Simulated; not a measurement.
Epitaxial strain in ZrOs: moduli and critical thickness

Theory: DFT PBE, scalar-relativistic, plane waves, PAW. Settings: 420 eV cutoff, 12×12×12 k-mesh, Gaussian smearing of 0.10 eV, no spin polarisation.

The relaxed crystal:

```xyz
2
Lattice="3.2822 0.0000 0.0000 0.0000 3.2822 0.0000 0.0000 0.0000 3.2822" Properties=species:S:1:pos:R:3 pbc="T T T"
Zr    1.6411    1.6411    1.6411
Os    0.0000    0.0000    0.0000
```

The a-b plane is strained alike in both directions, as on a substrate, while c and the atoms relax within the symmetry that the strain leaves. Stress is positive in compression; energies are free energies at the smearing used, per atom. In a metal the modulus and the response of c depend on the k mesh and the smearing, and in simple metals such as Al they can be off by tens of per cent.

Spin–orbit coupling is left out, which can shift energies with elements as heavy as these.

| strain (%) | c (Å) | σ in plane (GPa) | ΔE (meV/atom) |
| --- | --- | --- | --- |
| -3.0 | 3.3571 | 13.14 | 43.31 |
| -2.0 | 3.3276 | 8.84 | 19.06 |
| -1.0 | 3.3037 | 4.30 | 4.65 |
| +0.0 | 3.2822 | -0.06 | 0.00 |
| +1.0 | 3.2613 | -4.16 | 4.68 |
| +2.0 | 3.2424 | -8.06 | 18.29 |
| +3.0 | 3.2245 | -11.71 | 40.37 |

**Question.** Get the biaxial modulus twice, from the stresses and from the energies of the innermost pair.

**Answer.** From stress: M = −Δσ/Δε = (4.30 − (-4.16)) / 0.020 = 423 GPa. Two in-plane directions each store σε/2, so the energy density is Mε²: M = (mean ΔE)/(V ε²) = 4.66 meV / (17.680 Å³ × 0.010²) × 0.16022 GPa Å³/meV = 423 GPa. The two agree.

**Question.** How well does Mε², with M from the stresses, predict the outermost points?

**Answer.** 42.0 meV predicted against 43.3 computed at -3.0 %; 42.0 meV predicted against 40.4 computed at +3.0 %. The departures hold terms beyond second order and the noise of the energies.

**Question.** How does c respond, and up to what thickness can a film with 1 % or 2 % misfit stay coherent on a thick substrate?

**Answer.** c answers with ε_c = −0.65 ε. In an isotropic solid that ratio is 2ν/(1 − ν), so ν = r/(2 + r) = 0.24. A film of thickness h stores Mε²h per area, 42.3 mJ/m² per nm at 1 %. The Matthews–Blakeslee balance for pure edge misfit dislocations, h = b/(8πf(1 + ν)) × (ln(h/b) + 1), with b taken as the in-plane vector a = 3.28 Å, solved by iteration, gives 3.5 nm at f = 1 % and 1.2 nm at 2 %. This is an isotropic estimate in which the moduli cancel; the real Burgers vector, glide system, anisotropy and slow kinetics can shift it by a factor of a few, mostly upward.

Wall-clock times with 2 atoms in the input, where recorded: PBE single point, 2.9 s; PBE cell relaxation (6 runs), 19 to 25 s each. They ran on one thread (processor not recorded). This isn't a like-for-like benchmark. The program was a development build.
